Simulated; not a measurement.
## HgPd: enthalpy against pressure

HgPd, P4/mmm, a = 3.070 Å, c = 3.817 Å. The structure is a COD entry; whether it is the stable form wasn't checked. The program: PBE, PAW, 420 eV, Γ-centred 14×14×12 mesh on 2 atoms, Gaussian smearing 0.10 eV; no spin polarisation. Cell and atoms are relaxed at each pressure, and no other structure is tried, so the rows at high pressure may lie past a change of phase. y is the enthalpy over the state at zero pressure; there V0 = 17.992 Å³/atom. The pressures are the targets, met within 0.06 GPa.

```
P (GPa) y (eV/atom)
   -3.0      -0.3415
    0.0       0.0000
    3.0       0.3327
    8.0            ?
   15.0       1.5978
   30.0       3.0747
   60.0       5.8062
```

Q: Fit y = c1 P + c2 P² + c3 P³ to the other rows, say what c1 and c2 mean, and predict the missing value.

A: Least squares on the rows shown. y = 0.11176 P − 0.00036979 P² + 2.0009×10⁻⁶ P³. Since dH/dP = V, c1 is V0: 0.11176 eV/GPa × 160.2 = 17.904 Å³ against 17.992; c2 = −V0/(2B0) gives B0 = 151 GPa, where a Birch–Murnaghan fit to the volumes of the same runs (not shown) gives 116 GPa: a cubic over this range folds the higher terms into c2. At P = 8.0 the fit asked for gives 0.8714 eV/atom. The run gave 0.8712 eV/atom, so the fit is 0.0002 eV/atom too high, within the rms miss on the fitted rows (0.0017 eV/atom).

Spin–orbit coupling is left out, which can shift energies with elements as heavy as these.

Time and hardware: 7 of the runs behind this (inputs of 2 atoms) took 20 to 47 s of wall time each (median 32 s), on one thread (processor not recorded). Among them: PBE cell relaxation, 47 s. The program was a development build.
